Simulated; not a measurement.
Nb₃SiSnMo₃: do energies and stresses tell the same story?

All numbers below come from an electronic-structure code, DFT PBE, scalar-relativistic, plane waves, PAW.

Settings: cutoff 420 eV, Γ-centred mesh 6×6×6 on the computed 8-atom cell, Gaussian smearing of 0.10 eV; no spin polarisation.

Relaxed cell: R3, a = 7.226 Å, b = 7.226 Å, c = 8.863 Å, α = 90.00°, β = 90.00°, γ = 120.00°, 8 atoms in the primitive cell. Whether it is the stable form of this composition wasn't checked.

Energies at zero smearing and pressures from the stress tensor, at volumes with shape and atoms relaxed:
| V (Å³/atom) | E − E(first) (meV/atom) | P (GPa) |
| --- | --- | --- |
| 14.694 | 0.00 | 33.58 |
| 15.195 | -88.04 | 23.09 |
| 15.696 | -145.81 | 14.15 |
| 16.197 | -177.79 | 6.52 |
| 16.698 | -187.71 | 0.00 |
| 17.199 | -178.78 | -5.57 |
| 17.700 | -153.75 | -10.31 |
| 18.367 | -99.37 | -15.56 |

Question: Check P = −dE/dV between neighbouring volumes, and get the bulk modulus from the pressures alone.

Answer: With 1 eV/Å³ = 160.2 GPa:
```tsv
middle V (Å³/atom)	−ΔE/ΔV (GPa)	mean P (GPa)
14.944	28.159	28.333
15.445	18.478	18.620
15.946	10.227	10.336
16.447	3.174	3.261
16.948	-2.856	-2.782
17.449	-8.008	-7.940
18.033	-13.045	-12.936
```

The two differ by 0.17 GPa at most. The mean of two end pressures misses the average over a step by about ΔV² P″/12, up to 0.14 GPa here; with that taken off 0.04 GPa remains. The stress is the derivative of the free energy, not of the energy at zero smearing, and with free energies 0.00 GPa remains. Around V = 16.698 Å³/atom, the two neighbours give B = −V ΔP/ΔV = 16.698 × 12.09 / 1.002 = 201.4 GPa, against B0 = 200.2 GPa from the Birch–Murnaghan fit of the energies.

Cost: 9 runs of about 53 core-minutes in all, on AMD EPYC (Zen 3) (shared hosts).